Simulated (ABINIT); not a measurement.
A run of ABINIT 10.8.3 (patched build) is set up as follows.

Contents of run.abi:

```
# Pseudopotentials
pp_dirpath "./"
pseudos "Te.GGA_PBE-JTH.xml, In.GGA_PBE-JTH.xml"

# Structure
structure "poscar:POSCAR"
natom 5

# Plane-wave basis
ecut 22.0
pawecutdg 44.0

# k points
kptopt 1
ngkpt 7 7 7
nshiftk 1
shiftk 0.0 0.0 0.0

# Exchange and correlation
ixc 11

# Bands and occupations
nband 27
occopt 3
tsmear 0.00183747

# SCF cycle
nstep 100
tolvrs 1.0e-9

# Output
iomode 3
prtwf 0
prtden 0
prteig 0
prtebands 0
enunit 1
```

POSCAR

```
In2Te3
1.0
    2.1740986131      1.2552164195      9.7890239315
   -2.1740986131      1.2552164195      9.7890239315
    0.0000000000     -2.5104328390      9.7890239315
Te In
3 2
Direct
    0.0000000000      0.0000000000      0.0000000000  Te
    0.7855140000      0.7855140000      0.7855140000  Te
    0.2144860000      0.2144860000      0.2144860000  Te
    0.4007080000      0.4007080000      0.4007080000  In
    0.5992920000      0.5992920000      0.5992920000  In
```

Potentials or basis: JTH PAW PBE v2.0.

The run is started by

```console
$ abinit run.abi > log 2>&1
```

Task: What does it give for the pressure?

Result: -0.3 GPa.

Task: Predict the largest force.

Result: 0.032 eV/Å.

Task: Predict the band gap on the k mesh.

Result: None (metal or under the smearing width).

Stress tensor (GPa, compression positive):
```
-0.27  0.00  0.00
 0.00 -0.27  0.00
 0.00  0.00 -0.42
```

The run has no spin-orbit coupling, so splittings on Te are missing.

The PBE single point behind this (5 atoms in its input) took 20 min of wall time on one thread of Arm Neoverse V1. The host was shared with other jobs, which can slow a run.
